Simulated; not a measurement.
## ReB2: competing structures

Method: DFT PBE, scalar-relativistic, plane waves, PAW. Settings: cutoff 420 eV, Γ-centred meshes spaced at most about 0.3 Å⁻¹, and about 0.25 Å⁻¹ or finer for metals (2π included), Gaussian smearing. No spin polarisation.

The zero of energy is the elements' standard structures at the same level; no fitted shifts are applied.

All energies are static (0 K, no zero-point motion). Larger cells and other orderings weren't all tried, so the list isn't exhaustive. Spin–orbit coupling, which can matter for Re, is left out.

Invented guesses and database cells were relaxed alike, and ends that match in structure were merged. ΔE counts from the first row. Coordination counts B atoms around Re (those within 1.25 times the shortest such distance or 1.15 times the sum of covalent radii). The ends were matched against large subsets of the Crystallography Open Database and the Materials Project, so a missing match doesn't prove that a structure is unreported.

| # | reached from | type and space group | atoms | Å³/atom | coordination | ΔE (meV/atom) | gap on mesh (eV) | in databases |
| --- | --- | --- | --- | --- | --- | --- | --- | --- |
| 1 | a cell as deposited in COD | P6_3/mmc (No. 194) | 6 | 9.2 | Re 8 | 0 | 0.00 | COD |
| 2 | Fe2P type (P-62m) | P-62m (No. 189) | 9 | 10.1 | Re 9 | 527 | 0.00 | no match |
| 3 | random cell with space group P4_2/mmc | P4_2/mmc (No. 131) | 6 | 10.4 | Re 8 | 1172 | 0.00 | no match |
| 4 | random cell | fluorite, Fm-3m (No. 225) | 3 | 10.9 | Re 8 | 1322 | 0.00 | no match |
| 5 | CaCl2 type (Pnnm), changed on relaxing | P4_2/mnm (No. 136) | 6 | 13.4 | Re 6 | 1555 | 0.00 | no match |

The lowest: Space group P6_3/mmc (No. 194), hexagonal, a = 2.910 Å, c = 7.497 Å. Around Re lie 8 B at 2.23–2.26 Å; B is surrounded by 3 B at 1.83 Å and 4 Re at 2.23–2.26 Å. Its energy over the elements is −0.43 eV/atom. It is a structure that the Crystallography Open Database (COD) lists.

```
Re B
1.0
     2.90987    0.00000    0.00000
    -1.45493    2.52002    0.00000
     0.00000    0.00000    7.49676
Re B
2 4
Direct
  0.33333 0.66667 0.25000
  0.66667 0.33333 0.75000
  0.33333 0.66667 0.54762
  0.66667 0.33333 0.04762
  0.33333 0.66667 0.95238
  0.66667 0.33333 0.45238
```

The second: Space group P-62m (No. 189), hexagonal, a = 5.934 Å, c = 2.982 Å. Re on a site of symmetry -6 has 3 B at 2.19 Å and 6 B at 2.35 Å; Re on a site of symmetry -62m has 6 B at 2.19 Å and 3 B at 2.36 Å; around B on its first site lie 2 B at 1.67 Å and 4 Re at 2.19 Å; B on its second site is surrounded by 2 B at 1.67 Å and 5 Re at 2.35–2.36 Å. Counting B atoms around Re, the first has Re 8 and the second has Re 9. The first holds B–B nets (shortest 1.83 Å); the second holds B–B chains (shortest 1.67 Å). Cells relaxed within their symmetry can be saddle points. Some structure types and database cells were kept out of the candidates from the start, so a known form may be missing.
